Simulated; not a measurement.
Crystal: CSO.

```
S O C
1.0
     2.60072   -3.62786    0.00000
     2.60072    3.62786    0.00000
    -0.93099    0.00000    4.14162
S O C
1 1 1
Direct
  0.31168 0.31168 0.99850
  0.78374 0.78374 0.43643
  0.58039 0.58039 0.24835
```

The cell comes from a database or a generator and needn't be the stable form of this composition.

Base run:

```yaml
Program: an electronic-structure code
Functional: PBEsol
Potentials_or_basis: all-electron LAPW, scalar-relativistic
Cutoff: 786 eV
Density_cutoff: 3146 eV
Basis_error_allowed: 0.002 eV/atom
k_mesh: 7 × 7 × 7
Occupations: fermi-dirac, width 0.05 eV
Spin: no spin polarisation
```

Its results: band gap on the k mesh 4.91 eV, indirect (least direct gap 4.98 eV); pressure -0.7 GPa; largest force 1.015 eV/Å.

Q: The run is repeated on the same cell with these changes: functional from PBEsol to LDA. What comes out?

A: Band gap on the k mesh 4.78 eV, indirect (least direct gap 4.86 eV); pressure -2.2 GPa; largest force 1.404 eV/Å.

LDA binds more tightly than PBEsol, so the same cell stands under less pressure.

Caveats: forces of over 1 eV/Å show positions far from the minimum, so gaps and moduli don't describe the material at rest.

Not every run made on this cell is shown here.

Wall times with 3 atoms in the input: PBEsol band structure, 4.1 min; LDA band structure, 4.9 min. They ran on 2 threads of AMD EPYC 7R43 (Zen 3). Launch command: `dft run input.yaml --threads 2 --pin off --max-ram 8192MiB --backend cpu --events-out ev --progress --plain --runs-dir out`. Each time covers all that its run computed. The hosts were shared with other jobs. The program was a development build.
